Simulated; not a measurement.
The system is CuO (Tenorite).

```xyz
4
Lattice="2.3418 -1.7113 0.0000 2.3418 1.7113 0.0000 -0.8500 0.0000 5.0579" Properties=species:S:1:pos:R:3 pbc="T T T"
Cu    0.7459   -0.8557    2.5289
Cu    1.1709    0.8557    0.0000
O     1.7043    0.2793    3.7934
O     2.1293   -0.2793    1.2645
```

* Program: an electronic-structure code
* Task: relaxation of cell and atoms
* Functional: r2SCAN
* Dispersion: D3(BJ)-ATM
* Potentials or basis: built-in PAW
* Cutoff: 500 eV (not typed: the program's choice for these potentials)
* k mesh: 10 × 10 × 5
* Occupations: fermi-dirac, width 0.05 eV
* Spin: no spin polarisation

At the start: volume 10.13 Å³/atom.

Problem. How do energy, volume and symmetry change on relaxing?

Solution. It ends after 13 steps and the volume is 10.64 Å³/atom (+5.0 %); space group P4_2/mmc (No. 131, to 0.05 Å).

The path:
```csv
step,energy change (eV),largest force (eV/Å),volume (Å³)
1,0.0000,0.2854,40.54
2,-0.0133,0.2317,40.53
3,-0.0468,0.0408,41.10
4,-0.0592,0.0200,41.42
5,-0.0790,0.0016,42.21
6,-0.0824,0.0033,42.42
7,-0.0828,0.0005,42.38
8,-0.0828,0.0000,42.42
9,-0.0905,0.0003,42.42
10,-0.0923,0.0006,42.53
11,-0.0932,0.0044,42.59
12,-0.0932,0.0002,42.58
13,-0.0934,0.0002,42.58
```

Final structure:
```xyz
4
Lattice="2.0371 -2.0345 0.1597 2.0371 2.0345 0.1597 -0.3946 0.0000 5.1056" Properties=species:S:1:pos:R:3 pbc="T T T"
Cu    0.8213   -1.0173    2.6326
Cu    1.0185    1.0173    0.0798
O     1.7412   -0.0013    3.9889
O     1.9385    0.0013    1.4361
```

Caveat: the plane-wave basis is chosen anew once the cell has moved, so the energies of steps on either side of that aren't comparable; the run has no spin polarisation; pairwise dispersion overbinds metals, which lowers pressure and volume; the PAW data sets come from PBE, with cores solved anew for the run's functional, which leaves a small shift of forces and pressure.

The run behind this (4 atoms in its input) took 3.1 min of wall time on 2 threads of Arm Neoverse V2, with a peak memory of 0.54 GiB. The command was `dft run input.yaml --threads 2 --pin off --max-ram 5632MiB --backend cpu --events-out ev --progress --plain --runs-dir out`. The host was shared with other jobs. The program was a development build.
